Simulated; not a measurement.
## NbPd2: relaxation of cell and atoms with revPBE

The system is NbPd2.

```
CELL_PARAMETERS angstrom
-1.41761 1.97229 4.22047
1.41761 -1.97229 4.22047
1.41761 1.97229 -4.22047
ATOMIC_POSITIONS crystal
Pd 0.33342 0.33342 0.00000
Pd 0.66658 0.66658 0.00000
Nb 0.00000 0.00000 0.00000
```

The cell comes from a database or a generator and needn't be the stable form of this composition.

```json
{
 "Program": "unnamed code",
 "Task": "relaxation of cell and atoms",
 "Functional": "revPBE",
 "Potentials or basis": "built-in PAW",
 "Cutoff": "420 eV (not typed: the program's choice for these potentials)",
 "k mesh": "11 × 11 × 11",
 "Occupations": "fermi-dirac, width 0.05 eV",
 "Spin": "no spin polarisation"
}
```

```json
{
 "Relaxed volume": "16.13 Å³/atom",
 "Relaxed cell": "a = 4.908 Å, b = 4.908 Å, c = 4.908 Å, α = 146.05°, β = 132.30°, γ = 59.83°",
 "Space group after relaxing (to 0.05 Å)": "Immm (No. 71)",
 "Energy gained by relaxing": "5.9 meV/atom",
 "Ionic steps": "5",
 "Pressure after relaxing": "0.0 GPa",
 "Band gap on the k mesh": "none (metal or under the smearing width)"
}
```

The path:
```
step  energy change (eV)  largest force (eV/Å)  volume (Å³)
   1              0.0000                0.0655        47.20
   2             -0.0170                0.0088        48.47
   3             -0.0172                0.0005        48.38
   4             -0.0172                0.0014        48.39
   5             -0.0176                0.0014        48.39
```

Final structure:
```
CELL_PARAMETERS angstrom
-1.43283 1.98447 4.25428
1.43283 -1.98447 4.25428
1.43283 1.98447 -4.25428
ATOMIC_POSITIONS crystal
Pd 0.33423 0.33423 0.00000
Pd 0.66577 0.66577 0.00000
Nb 0.00000 0.00000 0.00000
```

Levels at points of the mesh, in eV from the Fermi level:
```
           k point  band 21  band 22  band 23  band 24  band 25  band 26  band 27  band 28  band 29  band 30
(0.00, 0.00, 0.00)    -2.05    -1.96    -1.82    -1.30    -0.76    -0.19     2.17     2.96     5.05     7.61
```

Run time: 38 s on 2 threads of Arm Neoverse V2, with other jobs on the host, peak memory 0.52 GiB.

Caveat: the plane-wave basis is chosen anew once the cell has moved, so the energies of steps on either side of that aren't comparable; the PAW data sets come from PBE, with cores solved anew for the run's functional, which leaves a small shift of forces and pressure.
